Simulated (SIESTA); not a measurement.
ZnO (zincite) in SIESTA: the effect of strain zz

The system is ZnO (zincite).

```
Zn O
1.0
     3.24931    0.00000    0.00000
    -1.62465    2.81398    0.00000
     0.00000    0.00000    4.99748
Zn O
2 2
Direct
  0.66667 0.33333 0.00000
  0.33333 0.66667 0.50000
  0.33333 0.66667 0.87901
  0.66667 0.33333 0.37901
```

The cell isn't the ideal one: cell strained along z.

Alike in all runs:

```yaml
Program: SIESTA 5.4.2
Task: single point
Functional: PBE
Potentials_or_basis: PseudoDojo 0.4 standard (PBE files)
Basis: DZP (energy shift 0.003 Ry; two zetas on semicore shells)
Grid_cutoff: 800 Ry
Energy_shift: 0.003 Ry
k_mesh: 9 × 9 × 5
Occupations: fermi-dirac, width 0.05 eV
Spin: no spin polarisation
```

```tsv
strain zz	gap on the mesh (eV)	pressure (GPa)	largest force (eV/Å)
-0.04	?	?	?
-0.02	1.07	9.3	0.35
-0.01	1.04	7.2	0.22
0	1.01	5.7	0.09
0.01	0.99	4.3	0.01
0.02	0.95	2.7	0.09
0.04	0.89	0.4	0.22
```

Q: What does the run with strain zz -0.04 give?

A: gap on the mesh 1.11 eV; pressure 13.3 GPa; largest force 0.74 eV/Å.

Worked out: A straight line through the other rows of the gap on the mesh, of slope -2.99 eV per unit of strain zz, extrapolates to 1.13 eV, against the run's 1.11. A parabola through the other rows of the pressure, of slope -219 GPa per unit of strain zz there, extrapolates to 13.3 GPa, against the run's 13.3. A parabola through the other rows of the largest force, of slope -29.2 eV/Å per unit of strain zz there, extrapolates to 0.83 eV/Å, against the run's 0.74.

Caveats: short orbitals over semicore shells can move pressures by several GPa; the valence orbitals were made in a potential fitted to the semicore shell under them, which widens gaps by tenths of an eV or more; an odd mesh through Γ misses points on the zone boundary, where band edges often lie; the basis of atomic orbitals isn't converged, which shifts pressures, moduli and gaps.

Time and hardware: 7 timed runs behind this (PBE single point; inputs of 4 atoms) needed 26 to 28 s of wall time each (median 27 s), on one thread of Intel Xeon 6975P-C (Granite Rapids). Launch command of the longest: `siesta < ZnO.fdf > ZnO.out 2>&1`. The hosts were shared with other jobs.
